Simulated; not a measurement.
Simulated. Plane-wave DFT: an element X is put into a periodic supercell of the crystal below and the atoms relax. X is one of the candidates, and is told by the neutral defect's formation energy over the elements (uncorrected), its moments where the run had spin, and its relaxed neighbours, eight at most.

```
cell
1.0
     3.9499    0.0000    0.0000
     0.0000    2.8285    2.8387
     0.0000   -2.8285    2.8387
Ba Ti O
1 1 3
Direct
  0.0000 0.0036 0.0036
  0.5000 0.5165 0.5165
  0.5000 0.9815 0.4903
  0.5000 0.4903 0.9815
  0.0000 0.4880 0.4880
```

host atoms in supercell: 30
functional: PBEsol
wave cutoff: 420 eV
k mesh: 2, 2, 2
k shift: 0.5, 0.5, 0.5 mesh steps
gaussian smearing: 0.02 eV
start displacement: 0 angstrom
electrons started on: no chosen atoms
candidate elements: Al, Cl, Sr, Y, Nb, Pb
found formation energy: 7.757 eV
found largest move from host sites: 0.17 angstrom

```csv
supercell vector,supercell times a (host cell vectors),supercell times b (host cell vectors),supercell times c (host cell vectors)
A,1,-1,-1
B,-1,-1,-1
C,0,1,-2
```

```
change element  change kind  change place a (host cell vectors)  change place b (host cell vectors)  change place c (host cell vectors)
             X        on Ti                                 0.5                             -0.4835                             -2.4835
```

```json
{"found neighbour element": "O", "found neighbour distance (angstrom)": "2.087"}
{"found neighbour element": "O", "found neighbour distance (angstrom)": "2.087"}
{"found neighbour element": "O", "found neighbour distance (angstrom)": "2.11"}
{"found neighbour element": "O", "found neighbour distance (angstrom)": "2.122"}
{"found neighbour element": "O", "found neighbour distance (angstrom)": "2.139"}
{"found neighbour element": "O", "found neighbour distance (angstrom)": "2.141"}
```

Task: Which element is X?

Result: Pb.

Caveats: the atoms kept the symmetry of the start, so a distorted state could lie lower; the supercell is small.

Run times: 4 timed runs behind this (inputs of 5 to 30 atoms) needed 3.3 to 31 s of wall time each, on 8 threads of Arm Neoverse V2. Of these: PBEsol single point (30 atoms), 3.3 s; PBEsol cell relaxation (5 atoms), 16 s; PBEsol relaxation (30 atoms), 31 s. Launch command: `dft run input.yaml --threads 8 --pin off --max-ram 16384MiB --backend cpu --events-out ev --progress --plain --runs-dir out`. Each time covers all that its run computed. The machines were shared with other jobs. The program was a development build.
